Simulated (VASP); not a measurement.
A run of VASP 6.6.1 is set up as follows.

File INCAR:

```
ALGO = Normal
EDIFF = 1E-7
ENCUT = 520
GGA = PE
ISIF = 2
ISMEAR = 1
IVDW = 1
LASPH = T
LCHARG = T
LREAL = F
LVHAR = T
LWAVE = F
NELM = 60
PREC = Accurate
SIGMA = 0.2
```

File KPOINTS:

```
k-points
0
Gamma
  10 10 10
```

The input POSCAR:

```
Zr
1.0
   -1.7157150000      1.8440750000      1.7316930000
    1.8140470000     -1.8847860000      1.8707370000
    1.7181900000      1.8872610000     -1.7724040000
Zr
1
Cartesian
    0.0000000000      0.0000000000      0.0000000000
```

Potentials or basis: VASP PAW PBE potentials, release 64 (Zr_sv).

The run is started by

```sh
$ cat potpaw_PBE.64/Zr_sv/POTCAR > POTCAR
$ mpirun -np 1 vasp_std > vasp.out
```

Q: Estimate the dispersion energy per atom.

A: -0.639 eV.

Q: Predict the band gap on the k mesh.

A: None (metal or under the smearing width).

Q: Predict the pressure.

A: -3.5 GPa.

Stress tensor (GPa, compression positive):
```
-3.76  0.28 -1.44
 0.28 -3.38  0.50
-1.44  0.50 -3.44
```

Caveat: atom-pairwise D2, TS and ULG terms overbind metals; pairwise dispersion overbinds metals, which lowers pressure and volume.

Run time: the VASP run behind this took 49 s (wall time) on one MPI rank of Intel Xeon Platinum 8488C (Sapphire Rapids). The host was shared with other jobs.
